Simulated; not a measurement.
**Two states of Ba₂CoMoO₆**

```
O Ba Mo Co
1.0
     4.08040    4.08040    8.16080
     8.16080    4.08040    4.08040
     4.08040    8.16080    4.08040
O Ba Mo Co
12 4 2 2
Direct
  0.36930 0.89210 0.36930
  0.86930 0.39210 0.86930
  0.36930 0.36930 0.89210
  0.86930 0.86930 0.39210
  0.13070 0.60790 0.13070
  0.63070 0.10790 0.63070
  0.13070 0.13070 0.60790
  0.63070 0.63070 0.10790
  0.39210 0.86930 0.86930
  0.89210 0.36930 0.36930
  0.10790 0.63070 0.63070
  0.60790 0.13070 0.13070
  0.12500 0.12500 0.12500
  0.62500 0.62500 0.62500
  0.37500 0.37500 0.37500
  0.87500 0.87500 0.87500
  0.25000 0.25000 0.25000
  0.75000 0.75000 0.75000
  0.00000 0.00000 0.00000
  0.50000 0.50000 0.50000
```

Method: PBE, with U_eff = 1.69 eV on Co d, U_eff = 2.08 eV on Mo d (all-electron-ortho-atomic projectors); PAW, plane waves to 420 eV, 4×4×4 (shifted by 0.5, 0.5, 0.5 steps) mesh, fermi-dirac occupations (width 0.0113 eV), atoms fixed.

State A: Co19 up, Co20 up (collinear spin). State B: Co19 down, Co20 up (collinear spin).

Problem. Compare the two self-consistent states.

Solution. State B is lower by 1.6 meV an atom at zero smearing.

```json
{"state": "A", "free energy (meV/atom)": "1.6", "largest moment in a small sphere (μB)": "2.57", "net moment (μB/cell)": "6.00", "gap on mesh (eV)": "1.00", "pressure (GPa)": "-0.9", "largest force (eV/Å)": "0.18"}
{"state": "B", "free energy (meV/atom)": "0.0", "largest moment in a small sphere (μB)": "2.55", "net moment (μB/cell)": "0.00", "gap on mesh (eV)": "1.17", "pressure (GPa)": "-1.0", "largest force (eV/Å)": "0.17"}
```

Origin: a database entry at a rescaled volume. Caveats: an odd or shifted mesh can miss the band edges, so this level's true gap may be smaller; gaps of Fe, Co and Ni magnets come out low on these datasets; the state breaks the symmetry of the cell.

Cost: of two timed runs behind this (inputs of 20 atoms), the shorter needed 3.4 min of wall time and the longer 3.5 min, on 4 threads (processor not recorded). The program was a development build.
